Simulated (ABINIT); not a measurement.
The system is TiMo.

```
Mo Ti
1.0
     1.59357   -2.36042    0.00000
     1.59357    2.36042    0.00000
     0.00000    0.00000    4.25072
Mo Ti
1 1
Direct
  0.00000 0.00000 0.00000
  0.50000 0.50000 0.50000
```

The cell comes from a database or a generator and needn't be the stable form of this composition.

* Program: ABINIT 10.8.3 (patched build)
* Task: relaxation of cell and atoms
* Functional: LDA
* Potentials or basis: JTH PAW LDA v2.0
* Cutoff: 408 eV
* k mesh: 10 × 10 × 6
* Occupations: fermi-dirac, width 0.05 eV
* Spin: no spin polarisation

At the start: pressure -11.1 GPa; volume 15.99 Å³/atom.

Problem. Where does the relaxation end?

Solution. Over 8 steps the energy falls by 36.0 meV/atom and the volume is 15.01 Å³/atom (-6.1 %); space group Cmmm (No. 65, to 0.05 Å).

The path:
| step | energy change (eV) | largest force (eV/Å) | pressure (GPa) | volume (Å³) |
| --- | --- | --- | --- | --- |
| 1 | 0.0000 | 0.0000 | -11.08 | 31.98 |
| 2 | -0.0560 | 0.0000 | -5.45 | 30.91 |
| 3 | -0.0715 | 0.0000 | 0.48 | 29.95 |
| 4 | -0.0717 | 0.0000 | 0.02 | 30.02 |
| 5 | -0.0718 | 0.0000 | -0.12 | 30.04 |
| 6 | -0.0720 | 0.0000 | -0.19 | 30.05 |
| 7 | -0.0720 | 0.0000 | -0.08 | 30.04 |
| 8 | -0.0720 | 0.0000 | -0.01 | 30.03 |

Final structure:
```
Mo Ti
1.0
     1.55934   -2.29911    0.00000
     1.55934    2.29911    0.00000
     0.00000    0.00000    4.18782
Mo Ti
1 1
Direct
  0.00000 0.00000 0.00000
  0.50000 0.50000 0.50000
```

The LDA cell relaxation behind this (2 atoms in its input) needed 12 min of wall time on one thread of Intel Xeon at 2.5 GHz (Skylake/Cascade Lake). Launch command: `abinit run.abi > log 2>&1`. The host was shared with other jobs, which can slow a run.
